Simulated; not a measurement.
## One input on several machines: LDA with spin-orbit coupling, CdPdF6 (R-3), atoms displaced at random by about 0.04 Å along each cell vector

The runs below are of the program on an Arm Neoverse N1 node (56 of its 64 cores, memory capped at 64 GiB); a node with four NVIDIA GB300 Max-Q cards and 144 Grace (Neoverse V2) cores; a node with four NVIDIA GB200 cards and 144 Grace (Neoverse V2) cores; a node with eight NVIDIA H100 80GB cards and 96 AMD EPYC 7R13 cores; an Intel Xeon 6975P-C node (Granite Rapids, 96 cores, 192 hardware threads, 360 GiB), one at a time and with no other job on the machine; times are wall-clock times from launch to exit. Times and memory are rounded to two significant figures, and ratios are formed from the unrounded values. A row is a single run, so small differences between rows aren't established. System services beside the runs took up to 5 cores (rounded up). Runs with a thread on every core shared the cores with them. Precision is the program's default, which can work at lower precision in parts of a run. Card memory is the largest of readings taken every 0.4 s, so short peaks can be missed, and it isn't given for runs under about 3 s. It shows what a run took, which needn't be the least that it can run in: the program holds more work at once where threads and free memory allow.

Commands are shown without the flags for output files and display.

The PAW files were made with PBE. For this functional the program regenerates the frozen cores at set-up.

| Item | Value |
| --- | --- |
| atoms | 8 |
| valence electrons | 80 |
| cell volume | 107.1 Å³ |
| cutoff (chosen by the program) | 420 eV |
| k mesh | 8×8×8 |
| k points solved | 260 |
| symmetry operations used (translations within a supercell counted) | 1 |
| plane waves at Γ | 2123 |
| dense FFT grid | 40×40×40 |
| bands at the start | 96 |
| spin | spin-orbit |
| first density | superposed atoms |

The input file:

```yaml
crystal:
  lattice:
    - [2.528400, 1.459772, 4.835097]
    - [-2.528400, 1.459772, 4.835097]
    - [0.000000, -2.919544, 4.835097]
  atoms:
    - { symbol: Cd, position: [0.509892, 0.489968, 0.499586] }
    - { symbol: Pd, position: [0.000392, 0.000641, 0.001368] }
    - { symbol: F, position: [0.410206, 0.060134, 0.771727] }
    - { symbol: F, position: [0.067281, 0.786291, 0.402492] }
    - { symbol: F, position: [0.233764, 0.611446, 0.951025] }
    - { symbol: F, position: [0.932965, 0.232851, 0.606803] }
    - { symbol: F, position: [0.599471, 0.938074, 0.238120] }
    - { symbol: F, position: [0.783877, 0.405631, 0.056490] }
kpoints:
  mp_grid: { grid: [8, 8, 8] }
hamiltonian:
  xc: lda
magnetization: { noncollinear: true, spin_orbit: true }
scf:
  occupations: { method: fixed }
output: { eigenvalues: true }
```

```
           machine share                                                                           command  wall time  SCF clock  outside it  CPU time  SCF iterations  threads  the cards share  host memory (GiB)  fullest card (GiB)
               1 × GB200                                  dft run input.yaml --backend cuda --devices 1      4.9 s      3.5 s       1.4 s      98 s              12       72                                 1.9                  33
                1 × H100                                  dft run input.yaml --backend cuda --devices 1      7.2 s      5.2 s       2.1 s   2.6 min              12       48                                 1.4                  26
               2 × GB200                                  dft run input.yaml --backend cuda --devices 2      4.7 s      2.4 s       2.3 s      79 s              12     2×72         k points                3.1                  18
               2 × GB300                                  dft run input.yaml --backend cuda --devices 2      5.8 s      3.6 s       2.2 s   2.8 min              12     2×72         k points                3.1                  18
                4 × H100                                  dft run input.yaml --backend cuda --devices 4      6.1 s      2.0 s       4.1 s      56 s              12     4×24         k points                3.1                 7.4
 56 threads, Neoverse N1  taskset -c 8-63 dft run input.yaml --threads 56 --backend cpu --max-ram 64GiB       34 s       33 s      0.83 s    31 min              12       56                                  10                    
96 threads, Xeon 6975P-C                                               dft run input.yaml --backend cpu      7.7 s      7.2 s      0.56 s    11 min              12       96                                  16
```

The SCF clock is the program's own. It runs from the start of the first SCF loop to the final result and holds forces, stress, later SCFs and response steps. Outside it lie start-up, exit and the set-up ahead of the first loop, which depends on the cell and the method.

Threads written as a×b are a pools of b host workers, as the log lists them; the log's own count of threads can differ.

The machines don't compute alike at the default precision: the logs show emulated matrix products on GB200 and GB300, and some doubles held as pairs of floats on GB300.

The runs on cards also kept host threads busy (see the CPU time), so differences between cards can come from their hosts too.

Among these rows the slowest by wall time (56 threads, Neoverse N1) takes 7.3 times as long as the fastest (2 × GB200, with 1 × GB200 within 5 %). Up to 67 % of a wall time lies outside the SCF clock (4 × H100), so the wall times show the speed at the clocked work only in part. On the SCF clock alone the slowest (56 threads, Neoverse N1) takes 17 times as long as the fastest (4 × H100).

The gap on the SCF clock between 2 × GB300 and 2 × GB200 (3.6 s against 2.4 s) lies mostly in the eigensolver (2.7 s against 1.7 s). Its cause wasn't traced.

Q: How long does the same input take on 1 × GB300 (dft run input.yaml --backend cuda --devices 1)?

A: 7.8 s, in 12 SCF iterations, about 9 % more than the time on 1 × H100; peak host memory 1.9 GiB, 33 GiB on the fullest card. Of the wall time 6.4 s is on the SCF clock and 1.4 s outside. On the SCF clock alone it is 1.2 times that on 1 × H100 (6.4 s against 5.2 s). The gap on the SCF clock between 1 × GB300 and 1 × GB200 (6.4 s against 3.5 s) lies mostly in the eigensolver (5.0 s against 2.5 s). Its cause wasn't traced.
